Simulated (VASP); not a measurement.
# FeH2O2: single point with PBE+D3(BJ)

The system is FeH2O2.

```
Fe H O
1.0
     3.19473    0.00000    0.00000
    -1.59736    2.76671    0.00000
     0.00000    0.00000    4.56881
Fe H O
1 2 2
Cartesian
  0.0000 0.0000 0.0000
  0.0000 1.8445 2.5233
  1.5974 0.9222 2.0455
  0.0000 1.8445 3.4961
  1.5974 0.9222 1.0727
```

The cell comes from a database or a generator and needn't be the stable form of this composition.

```json
{
 "Program": "VASP 6.6.1",
 "Task": "single point",
 "Functional": "PBE",
 "Dispersion": "D3(BJ)",
 "Potentials or basis": "VASP PAW PBE potentials, release 64 (Fe, H, O)",
 "Cutoff": "520 eV",
 "k mesh": "12 × 12 × 8",
 "Occupations": "gaussian, width 0.01 eV",
 "Spin": "collinear spin, typed start",
 "Starting moments": "[3.78, 0.0, 0.0, 0.0, 0.0] μB"
}
```

The pressure is 0.0 GPa. The largest force is 0.111 eV/Å and the band gap on the k mesh is 0.15 eV, indirect (least direct gap 0.28 eV). The net moment is 4.00 μB per cell and the site moments are Fe +3.62; H +0.00; O +0.13 μB. The valence electrons inside the program's atomic spheres are Fe 6.70; H 0.75; O 5.12. The dispersion energy per atom is -0.140 eV.

Forces in eV/Å, atoms in the order of the input:
```
Fe   0.000  0.000  0.000
H    0.000  0.000 -0.111
H    0.000  0.000  0.111
O    0.000  0.000  0.087
O    0.000  0.000 -0.087
```

Stress tensor (GPa, compression positive):
```
-0.38  0.00  0.00
 0.00 -0.38  0.00
 0.00  0.00  0.63
```

Levels at points of the mesh, in eV from the valence-band top:
Spin up:
```
           k point  band 11  band 12  band 13  band 14  band 15  band 16
(0.00, 0.00, 0.00)    -2.49    -1.29    -1.29     0.53     4.44     8.82
(0.50, 0.00, 0.00)    -2.58    -2.01    -1.05     4.73     6.58     6.94
(0.00, 0.00, 0.50)    -2.56    -1.10    -1.10     2.75     4.13     8.79
(0.50, 0.00, 0.50)    -2.51    -1.93    -1.30     5.18     5.34     7.85
```
Spin down:
| k point | band 6 | band 7 | band 8 | band 9 | band 10 | band 11 | band 12 | band 13 |
| --- | --- | --- | --- | --- | --- | --- | --- | --- |
| (0.00, 0.00, 0.00) | -5.22 | -3.61 | -3.61 | -0.19 | 0.23 | 0.23 | 0.98 | 1.83 |
| (0.50, 0.00, 0.00) | -5.55 | -4.88 | -4.60 | -0.59 | 0.37 | 0.50 | 1.70 | 2.18 |
| (0.00, 0.00, 0.50) | -5.06 | -3.84 | -3.84 | -0.28 | 0.19 | 0.19 | 1.99 | 1.99 |
| (0.50, 0.00, 0.50) | -5.33 | -5.01 | -4.44 | -0.39 | 0.40 | 0.48 | 1.65 | 2.06 |

Wall time 2.1 min on 1 thread of Intel(R) Xeon(R) Platinum 8488C (Sapphire Rapids), with other jobs on the host, peak memory 0.32 GiB.

Caveat: a cell with one magnetic atom can't hold antiferromagnetic order, which such compounds often take. Expect the measured gap to be larger: semilocal functionals such as PBE lack the derivative discontinuity.
